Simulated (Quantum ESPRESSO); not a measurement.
# TiAu (Pmma) in Quantum ESPRESSO: equation of state

Aim: energy against volume of TiAu in PBEsol, for its equilibrium volume and stiffness.

Everything below comes from runs of Quantum ESPRESSO 7.5. Logs are shortened: lines on timing, memory, paths and dates and some standing lists are left out, and cuts for length are marked.

## Step 1: The structure

The structure is orthorhombic, space group Pmma (No. 51). Conventional cell: a = 4.615 Å, b = 2.955 Å, c = 4.948 Å, α = 90.00°, β = 90.00°, γ = 90.00°. Au (site symmetry mm2) has 8 Ti at 2.83 to 2.90 Å and 4 Au at 2.89 to 2.96 Å as nearest neighbours. Ti (site symmetry mm2) is surrounded by 8 Au at 2.83 to 2.90 Å and 4 Ti at 2.91 to 2.96 Å.

The cell is a database's computed one.

## Step 2: Single point, PBEsol, 15.86 Å³/atom

pw.in reads:

```
&CONTROL
  calculation = 'scf'
  prefix = 'pwscf'
  outdir = './tmp'
  pseudo_dir = './pseudo'
  tstress = .true.
  disk_io = 'nowf'
/
&SYSTEM
  ibrav = 0
  nat = 4
  ntyp = 2
  ecutwfc = 45
  ecutrho = 360
  nbnd = 32
  occupations = 'smearing'
  smearing = 'fd'
  degauss = 0.00367493
/
&ELECTRONS
  conv_thr = 8d-10
  electron_maxstep = 120
  mixing_beta = 0.5
/
ATOMIC_SPECIES
Au   196.9666 au_pbesol_v1.uspp.F.UPF
Ti    47.8670 ti_pbesol_v1.4.uspp.F.UPF
CELL_PARAMETERS angstrom
   4.5208598048    0.0000000000    0.0000000000
   0.0000000000    2.8948673828    0.0000000000
   0.0000000000    0.0000000000    4.8465150075
ATOMIC_POSITIONS crystal
Au     0.7500000000    0.5000000000    0.6758895200
Au     0.2500000000    0.5000000000    0.3241104800
Ti     0.7500000000    0.0000000000    0.1798094900
Ti     0.2500000000    0.0000000000    0.8201905100
K_POINTS automatic
6 9 6 0 0 0
```

Potentials or basis: GBRV 1.5 PBEsol.

On the command line:

```console
OMP_NUM_THREADS=1 mpirun -n 2 pw.x -nk 2 -in pw.in > pw.out
```

pw.out:

```text
This program is part of the open-source Quantum ESPRESSO suite
     for quantum simulation of materials; please cite
[... 13 lines left out ...]
     --------------------
     sticks:   dense  smooth     PW     G-vecs:    dense   smooth      PW
     Sum        1339     671    201                49401    17509    2953

     Using Slab Decomposition

     bravais-lattice index     =            0
     lattice parameter (alat)  =       8.5432  a.u.
     unit-cell volume          =     428.0316 (a.u.)^3
     number of atoms/cell      =            4
     number of atomic types    =            2
     number of electrons       =        46.00
     number of Kohn-Sham states=           32
     kinetic-energy cutoff     =      45.0000  Ry
     charge density cutoff     =     360.0000  Ry
     scf convergence threshold =      8.0E-10
     mixing beta               =       0.5000
     number of iterations used =            8  plain     mixing
     Exchange-correlation= SLA  PW   PSX  PSC
                           (   1   4  10   8   0   0   0)

     celldm(1)=   8.543187  celldm(2)=   0.000000  celldm(3)=   0.000000
     celldm(4)=   0.000000  celldm(5)=   0.000000  celldm(6)=   0.000000

     crystal axes: (cart. coord. in units of alat)
               a(1) = (   1.000000   0.000000   0.000000 )
               a(2) = (   0.000000   0.640336   0.000000 )
               a(3) = (   0.000000   0.000000   1.072034 )

     reciprocal axes: (cart. coord. in units 2 pi/alat)
               b(1) = (  1.000000  0.000000  0.000000 )
               b(2) = (  0.000000  1.561681  0.000000 )
               b(3) = (  0.000000  0.000000  0.932806 )

     PseudoPot. # 1 for Au read from file:
     au_pbesol_v1.uspp.F.UPF
     Pseudo is Ultrasoft + core correction, Zval = 11.0
     Generated by new atomic code, or converted to UPF format
     Using radial grid of  985 points,  7 beta functions with:
                l(1) =   0
                l(2) =   0
                l(3) =   1
                l(4) =   1
                l(5) =   2
                l(6) =   2
                l(7) =   3
     Q(r) pseudized with  6 coefficients,  rinner =    1.900   1.900   1.900
                                                       1.900   1.900   1.900
                                                       1.900

     PseudoPot. # 2 for Ti read from file:
     ti_pbesol_v1.4.uspp.F.UPF
     Pseudo is Ultrasoft + core correction, Zval = 12.0
     Generated by new atomic code, or converted to UPF format
     Using radial grid of  851 points,  6 beta functions with:
                l(1) =   0
                l(2) =   0
                l(3) =   1
                l(4) =   1
                l(5) =   2
                l(6) =   2
     Q(r) pseudized with  6 coefficients,  rinner =    1.000   1.000   1.000
                                                       1.000   1.000

     atomic species   valence    mass     pseudopotential
     Au               11.00   196.96660     Au( 1.00)
     Ti               12.00    47.86700     Ti( 1.00)

      8 Sym. Ops., with inversion, found ( 4 have fractional translation)

   Cartesian axes

     site n.     atom                  positions (alat units)
         1        Au     tau(   1) = (   0.7500000   0.3201678   0.7245765  )
         2        Au     tau(   2) = (   0.2500000   0.3201678   0.3474574  )
         3        Ti     tau(   3) = (   0.7500000   0.0000000   0.1927619  )
         4        Ti     tau(   4) = (   0.2500000   0.0000000   0.8792720  )

     number of k points=    80  Fermi-Dirac smearing, width (Ry)=  0.0037
                       cart. coord. in units 2pi/alat
        k(    1) = (   0.0000000   0.0000000   0.0000000), wk =   0.0061728
        k(    2) = (   0.0000000   0.0000000   0.1554677), wk =   0.0123457
        k(    3) = (   0.0000000   0.0000000   0.3109354), wk =   0.0123457
        k(    4) = (   0.0000000   0.0000000  -0.4664032), wk =   0.0061728
        k(    5) = (   0.0000000   0.1735201   0.0000000), wk =   0.0123457
        k(    6) = (   0.0000000   0.1735201   0.1554677), wk =   0.0246914
[... 72 lines left out ...]
        k(   79) = (  -0.5000000   0.6940805   0.3109354), wk =   0.0246914
        k(   80) = (  -0.5000000   0.6940805  -0.4664032), wk =   0.0123457

     Dense  grid:    49401 G-vectors     FFT dimensions: (  54,  36,  60)

     Smooth grid:    17509 G-vectors     FFT dimensions: (  40,  24,  40)

     Check: negative core charge=   -0.000006

     Initial potential from superposition of free atoms

     starting charge      43.9997, renormalised to      46.0000

     negative rho (up, down):  2.308E-03 0.000E+00
     Starting wfcs are   38 randomized atomic wfcs

     Self-consistent Calculation

     iteration #  1     ecut=    45.00 Ry     beta= 0.50
     Davidson diagonalization with overlap
     ethr =  1.00E-02,  avg # of iterations =  2.8

     negative rho (up, down):  3.381E-04 0.000E+00

     total energy              =    -458.55397218 Ry
     estimated scf accuracy    <      15.53736278 Ry

     iteration #  2     ecut=    45.00 Ry     beta= 0.50
     Davidson diagonalization with overlap
     ethr =  1.00E-02,  avg # of iterations =  5.2
[... 105 lines left out ...]
     iteration # 14     ecut=    45.00 Ry     beta= 0.50
     Davidson diagonalization with overlap
     ethr =  3.00E-11,  avg # of iterations =  2.4

     negative rho (up, down):  1.321E-03 0.000E+00

     End of self-consistent calculation

          k = 0.0000 0.0000 0.0000 (  2191 PWs)   bands (ev):

   -40.5997 -40.5456 -17.0852 -17.0715 -16.9277 -16.8241 -16.7178 -16.6774
     7.0007   9.2462   9.3453   9.5591   9.6356  11.3524  11.4889  11.5521
    12.0328  12.1611  12.2515  13.2507  14.8693  15.8048  15.9604  16.2554
    16.2639  18.0753  18.3329  18.4252  18.7334  18.8899  19.3061  20.6665

          k = 0.0000 0.0000 0.1555 (  2167 PWs)   bands (ev):

   -40.5993 -40.5458 -17.0839 -17.0700 -16.9332 -16.8256 -16.7179 -16.6777
     7.1994   9.2686   9.4256   9.6077   9.7269  11.3774  11.4138  11.6179
    11.9912  12.0638  12.2226  12.8057  14.8623  15.7053  15.8903  16.1782
    16.1965  18.2779  18.3094  18.4973  18.5315  18.5786  18.9130  21.7162
[... 421 lines left out ...]
          k =-0.5000 0.0000 0.3109 (  2186 PWs)   bands (ev):

   -40.5720 -40.5720 -17.1081 -17.1081 -16.8590 -16.8590 -16.6993 -16.6993
     8.8792   8.8792   9.8514   9.8514  10.6059  10.6059  11.5759  11.5759
    11.8266  11.8266  12.3196  12.3196  14.0876  14.0876  15.6312  15.6312
    16.9591  16.9591  17.6628  17.6628  18.5847  18.5847  18.7926  18.7926

          k =-0.5000 0.0000-0.4664 (  2184 PWs)   bands (ev):

   -40.5719 -40.5719 -17.1127 -17.1127 -16.8562 -16.8562 -16.6995 -16.6995
     8.9509   8.9509   9.8525   9.8525  10.9660  10.9660  11.6047  11.6047
    11.8179  11.8179  12.3466  12.3466  13.4331  13.4331  15.5496  15.5496
    16.8955  16.8955  17.5380  17.5380  18.5597  18.5597  18.8151  18.8151

          k =-0.5000 0.1735 0.0000 (  2170 PWs)   bands (ev):

   -40.5671 -40.5671 -17.0883 -17.0883 -16.8630 -16.8630 -16.7437 -16.7437
     8.9396   8.9396   9.8830   9.8830  10.2208  10.2208  11.2355  11.2355
    11.7211  11.7211  12.1339  12.1339  15.7099  15.7099  16.4526  16.4526
    16.6571  16.6571  18.0379  18.0379  18.4025  18.4025  19.7953  19.7953
[... 8 lines left out ...]
          k =-0.5000 0.1735 0.3109 (  2176 PWs)   bands (ev):

   -40.5669 -40.5669 -17.1017 -17.1017 -16.8542 -16.8542 -16.7440 -16.7440
     9.1506   9.1506   9.9376   9.9376  10.5728  10.5728  11.2118  11.2118
    11.8874  11.8874  12.2951  12.2951  14.2202  14.2202  15.8938  15.8938
    17.0030  17.0030  17.7955  17.7955  18.5275  18.5275  18.9124  18.9124

          k =-0.5000 0.1735-0.4664 (  2180 PWs)   bands (ev):

   -40.5668 -40.5668 -17.1059 -17.1059 -16.8515 -16.8515 -16.7441 -16.7441
     9.2077   9.2077   9.9504   9.9504  10.8876  10.8876  11.0433  11.0433
    12.0278  12.0278  12.3872  12.3872  13.6185  13.6185  15.8256  15.8256
    17.0832  17.0832  17.5614  17.5614  18.5157  18.5157  18.8643  18.8643

          k =-0.5000 0.3470 0.0000 (  2182 PWs)   bands (ev):

   -40.5542 -40.5542 -17.0749 -17.0749 -16.8590 -16.8590 -16.8484 -16.8484
     9.6117   9.6117  10.0876  10.0876  10.6528  10.6528  10.8021  10.8021
    11.4648  11.4648  11.9953  11.9953  15.6405  15.6405  16.6195  16.6195
    16.7730  16.7730  18.0377  18.0377  18.3014  18.3014  21.0892  21.0892
[... 8 lines left out ...]
          k =-0.5000 0.3470 0.3109 (  2176 PWs)   bands (ev):

   -40.5541 -40.5541 -17.0854 -17.0854 -16.8569 -16.8569 -16.8412 -16.8412
     9.5590   9.5590  10.1278  10.1278  10.6624  10.6624  10.9397  10.9397
    11.4932  11.4932  12.5278  12.5278  14.5876  14.5876  16.4684  16.4684
    17.0640  17.0640  18.0658  18.0658  18.4436  18.4436  19.2516  19.2516

          k =-0.5000 0.3470-0.4664 (  2188 PWs)   bands (ev):

   -40.5541 -40.5541 -17.0887 -17.0887 -16.8565 -16.8565 -16.8387 -16.8387
     9.5409   9.5409  10.1679  10.1679  10.6929  10.6929  10.9026  10.9026
    11.5246  11.5246  12.8266  12.8266  14.1674  14.1674  16.4311  16.4311
    17.4687  17.4687  17.6508  17.6508  18.4204  18.4204  18.9947  18.9947

          k =-0.5000 0.5206 0.0000 (  2174 PWs)   bands (ev):

   -40.5395 -40.5395 -17.0597 -17.0597 -16.9835 -16.9835 -16.8363 -16.8363
     9.8029   9.8029  10.1914  10.1914  10.7091  10.7091  11.0602  11.0602
    11.6899  11.6899  12.2728  12.2728  15.3411  15.3411  16.5131  16.5131
    16.8862  16.8862  18.3441  18.3441  18.4969  18.4969  22.0927  22.0927
[... 8 lines left out ...]
          k =-0.5000 0.5206 0.3109 (  2188 PWs)   bands (ev):

   -40.5395 -40.5395 -17.0669 -17.0669 -16.9816 -16.9816 -16.8281 -16.8281
     9.5800   9.5800   9.8169   9.8169  10.8308  10.8308  10.9503  10.9503
    12.0147  12.0147  12.9240  12.9240  15.1330  15.1330  16.7536  16.7536
    17.1746  17.1746  18.2578  18.2578  18.5252  18.5252  19.6494  19.6494

          k =-0.5000 0.5206-0.4664 (  2184 PWs)   bands (ev):

   -40.5395 -40.5395 -17.0692 -17.0692 -16.9810 -16.9810 -16.8255 -16.8255
     9.5319   9.5319   9.7228   9.7228  10.8222  10.8222  10.9298  10.9298
    12.0813  12.0813  13.1978  13.1978  15.0382  15.0382  16.9422  16.9422
    17.3940  17.3940  18.0605  18.0605  18.4071  18.4071  19.1657  19.1657

          k =-0.5000 0.6941 0.0000 (  2188 PWs)   bands (ev):

   -40.5298 -40.5298 -17.0651 -17.0651 -17.0497 -17.0497 -16.8271 -16.8271
     9.6577   9.6577  10.2037  10.2037  10.6900  10.6900  11.0769  11.0769
    11.7850  11.7850  13.9471  13.9471  15.1170  15.1170  15.7030  15.7030
    16.7153  16.7153  18.6887  18.6887  19.1304  19.1304  20.7606  20.7606
[... 8 lines left out ...]
          k =-0.5000 0.6941 0.3109 (  2202 PWs)   bands (ev):

   -40.5299 -40.5299 -17.0626 -17.0626 -17.0546 -17.0546 -16.8191 -16.8191
     9.3693   9.3693   9.7743   9.7743  10.6794  10.6794  10.8310  10.8310
    12.4877  12.4877  14.3213  14.3213  15.6082  15.6082  16.2735  16.2735
    16.9889  16.9889  18.5274  18.5274  18.7920  18.7920  19.6902  19.6902

          k =-0.5000 0.6941-0.4664 (  2180 PWs)   bands (ev):

   -40.5300 -40.5300 -17.0618 -17.0618 -17.0563 -17.0563 -16.8165 -16.8165
     9.2875   9.2875   9.6650   9.6650  10.6706  10.6706  10.7696  10.7696
    12.6730  12.6730  14.4122  14.4122  15.8218  15.8218  16.6602  16.6602
    17.0161  17.0161  18.3831  18.3831  18.5998  18.5998  19.3298  19.3298

     the Fermi energy is    16.2155 ev

!    total energy              =    -467.91412537 Ry
     estimated scf accuracy    <          3.1E-10 Ry
     smearing contrib. (-TS)   =      -0.00348345 Ry
     internal energy E=F+TS    =    -467.91064192 Ry

     The total energy is F=E-TS. E is the sum of the following terms:
     one-electron contribution =     -47.25996635 Ry
     hartree contribution      =      61.22397654 Ry
     xc contribution           =    -159.77999800 Ry
     ewald contribution        =    -322.09465411 Ry

     convergence has been achieved in  14 iterations

     Computing stress (Cartesian axis) and pressure

     negative rho (up, down):  1.321E-03 0.000E+00
          total   stress  (Ry/bohr**3)                   (kbar)     P=       36.70
   0.00034869   0.00000000   0.00000000           51.29        0.00        0.00
   0.00000000   0.00005296   0.00000000            0.00        7.79        0.00
   0.00000000   0.00000000   0.00034688            0.00        0.00       51.03

=------------------------------------------------------------------------------=
   JOB DONE.
=------------------------------------------------------------------------------=
```

Wall time 64 s (2 MPI ranks of Arm Neoverse V2, shared host); peak memory 0.52 GiB.

Results:

```
Free energy            : -6366.2960 eV
Pressure               : 3.7 GPa
Band gap on the k mesh : none (metal or under the smearing width)
```

## Step 3: Single point, PBEsol, 16.19 Å³/atom

pw.in, as its differences from that of step 2:

```diff
@@ -28,5 +28,5 @@
 CELL_PARAMETERS angstrom
-   4.5208598048    0.0000000000    0.0000000000
-   0.0000000000    2.8948673828    0.0000000000
-   0.0000000000    0.0000000000    4.8465150075
+   4.5526978946    0.0000000000    0.0000000000
+   0.0000000000    2.9152544445    0.0000000000
+   0.0000000000    0.0000000000    4.8806465194
 ATOMIC_POSITIONS crystal
```

Potentials or basis: GBRV 1.5 PBEsol.

On the command line:

```console
OMP_NUM_THREADS=1 mpirun -n 2 pw.x -nk 2 -in pw.in > pw.out
```

Wall time 65 s (2 MPI ranks of Arm Neoverse V2, shared host); peak memory 0.52 GiB.

The run converged. Its results:

- Free energy: -6366.3115 eV
- Pressure: 0.0 GPa
- Band gap on the k mesh: none (metal or under the smearing width)

## Step 4: Single point, PBEsol, 16.53 Å³/atom

pw.in, as its differences from that of step 3:

```diff
@@ -28,5 +28,5 @@
 CELL_PARAMETERS angstrom
-   4.5526978946    0.0000000000    0.0000000000
-   0.0000000000    2.9152544445    0.0000000000
-   0.0000000000    0.0000000000    4.8806465194
+   4.5840968034    0.0000000000    0.0000000000
+   0.0000000000    2.9353602829    0.0000000000
+   0.0000000000    0.0000000000    4.9143072143
 ATOMIC_POSITIONS crystal
```

On the command line:

```console
OMP_NUM_THREADS=1 mpirun -n 2 pw.x -nk 2 -in pw.in > pw.out
```

It took 69 s on 2 MPI ranks of Arm Neoverse V2, shared host; peak memory 0.54 GiB.

Results (log left out):

```
Free energy            : -6366.2978 eV
Pressure               : -3.3 GPa
Band gap on the k mesh : none (metal or under the smearing width)
```

## Step 5: Single point, PBEsol, 16.87 Å³/atom

pw.in, as its differences from that of step 4:

```diff
@@ -28,5 +28,5 @@
 CELL_PARAMETERS angstrom
-   4.5840968034    0.0000000000    0.0000000000
-   0.0000000000    2.9353602829    0.0000000000
-   0.0000000000    0.0000000000    4.9143072143
+   4.6150713700    0.0000000000    0.0000000000
+   0.0000000000    2.9551944000    0.0000000000
+   0.0000000000    0.0000000000    4.9475130000
 ATOMIC_POSITIONS crystal
```

On the command line:

```console
OMP_NUM_THREADS=1 mpirun -n 2 pw.x -nk 2 -in pw.in > pw.out
```

Run time: 72 s. Hardware: 2 MPI ranks of Arm Neoverse V2, shared host; peak memory 0.54 GiB.

It converged, with:

- Free energy: -6366.2582 eV
- Pressure: -6.2 GPa
- Band gap on the k mesh: none (metal or under the smearing width)

## Step 6: Single point, PBEsol, 17.21 Å³/atom

pw.in, as its differences from that of step 5:

```diff
@@ -28,5 +28,5 @@
 CELL_PARAMETERS angstrom
-   4.6150713700    0.0000000000    0.0000000000
-   0.0000000000    2.9551944000    0.0000000000
-   0.0000000000    0.0000000000    4.9475130000
+   4.6456356473    0.0000000000    0.0000000000
+   0.0000000000    2.9747657942    0.0000000000
+   0.0000000000    0.0000000000    4.9802789416
 ATOMIC_POSITIONS crystal
```

Potentials or basis: GBRV 1.5 PBEsol.

On the command line:

```console
OMP_NUM_THREADS=1 mpirun -n 2 pw.x -nk 2 -in pw.in > pw.out
```

Wall time 79 s (2 MPI ranks of Arm Neoverse V2, shared host); peak memory 0.56 GiB.

The run converged. Its results:

| Item | Value |
| --- | --- |
| Free energy | -6366.1957 eV |
| Pressure | -8.7 GPa |
| Band gap on the k mesh | none (metal or under the smearing width) |

## Step 7: Single point, PBEsol, 17.54 Å³/atom

pw.in, as its differences from that of step 6:

```diff
@@ -28,5 +28,5 @@
 CELL_PARAMETERS angstrom
-   4.6456356473    0.0000000000    0.0000000000
-   0.0000000000    2.9747657942    0.0000000000
-   0.0000000000    0.0000000000    4.9802789416
+   4.6758029578    0.0000000000    0.0000000000
+   0.0000000000    2.9940829965    0.0000000000
+   0.0000000000    0.0000000000    5.0126193215
 ATOMIC_POSITIONS crystal
```

On the command line:

```console
OMP_NUM_THREADS=1 mpirun -n 2 pw.x -nk 2 -in pw.in > pw.out
```

Wall time 81 s (2 MPI ranks of Arm Neoverse V2, shared host); peak memory 0.56 GiB.

It converged, with:

* Free energy: -6366.1130 eV
* Pressure: -11.0 GPa
* Band gap on the k mesh: none (metal or under the smearing width)

## Step 8: Single point, PBEsol, 17.88 Å³/atom

pw.in, as its differences from that of step 7:

```diff
@@ -28,5 +28,5 @@
 CELL_PARAMETERS angstrom
-   4.6758029578    0.0000000000    0.0000000000
-   0.0000000000    2.9940829965    0.0000000000
-   0.0000000000    0.0000000000    5.0126193215
+   4.7055859452    0.0000000000    0.0000000000
+   0.0000000000    3.0131541030    0.0000000000
+   0.0000000000    0.0000000000    5.0445476939
 ATOMIC_POSITIONS crystal
```

On the command line:

```console
OMP_NUM_THREADS=1 mpirun -n 2 pw.x -nk 2 -in pw.in > pw.out
```

It took 81 s on 2 MPI ranks of Arm Neoverse V2, shared host; peak memory 0.56 GiB.

It converged, with:

```
Free energy            : -6366.0123 eV
Pressure               : -13.0 GPa
Band gap on the k mesh : none (metal or under the smearing width)
```

## Step 9: Equation of state, PBEsol

Potentials or basis: GBRV 1.5 PBEsol.

No new run: the results of the series are fitted here.

What came out:

```
Equilibrium volume                        : 16.20 Å³/atom
Bulk modulus at fixed shape and positions : 166 GPa
Pressure derivative of the bulk modulus   : 4.9
```

Energy against volume, from the lowest point:
| volume (Å³/atom) | energy (meV/atom) |
| --- | --- |
| 15.857 | 3.88 |
| 16.194 | 0.00 |
| 16.532 | 3.43 |
| 16.869 | 13.32 |
| 17.206 | 28.95 |
| 17.544 | 49.63 |
| 17.881 | 74.79 |

Caveat: the cell was scaled at fixed shape and fractional positions, which overstates the stiffness of a crystal with free parameters, most of all of layers and chains. The run has no spin-orbit coupling, so splittings on Au are missing.
